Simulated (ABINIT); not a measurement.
**LiHg: equation of state with BLYP**

Crystal: LiHg.

```
CELL_PARAMETERS angstrom
3.28700 0.00000 0.00000
0.00000 3.28700 0.00000
0.00000 0.00000 3.28700
ATOMIC_POSITIONS crystal
Hg 0.50000 0.50000 0.50000
Li 0.00000 0.00000 0.00000
```

* Program: ABINIT 10.8.3 (patched build)
* Task: equation of state
* Functional: BLYP
* Potentials or basis: JTH PAW PBE v2.0
* Cutoff: 626 eV
* k mesh: 8 × 8 × 8
* Occupations: fermi-dirac, width 0.05 eV
* Spin: no spin polarisation

```json
{
  "Equilibrium volume": "20.36 Å³/atom (rough: see the caveat)",
  "Bulk modulus": "29 GPa (rough)"
}
```

Energy against volume, from the lowest point:
| volume (Å³/atom) | energy (meV/atom) |
| --- | --- |
| 16.692 | 71.34 |
| 17.047 | 53.71 |
| 17.402 | 38.57 |
| 17.757 | 25.86 |
| 18.112 | 15.35 |
| 18.467 | 6.81 |
| 18.822 | 0.00 |

Wall time 2.5 min on 1 thread of Arm Neoverse V2 (shared host), peak memory 0.15 GiB.

Caveat: pressures at fixed basis lie under the slope of the energies; the minimum lies near or beyond the end of the volumes run; the PAW data sets were made with another functional, which shifts forces and pressure a little. Spin-orbit coupling is left out, which matters for the levels of Hg.
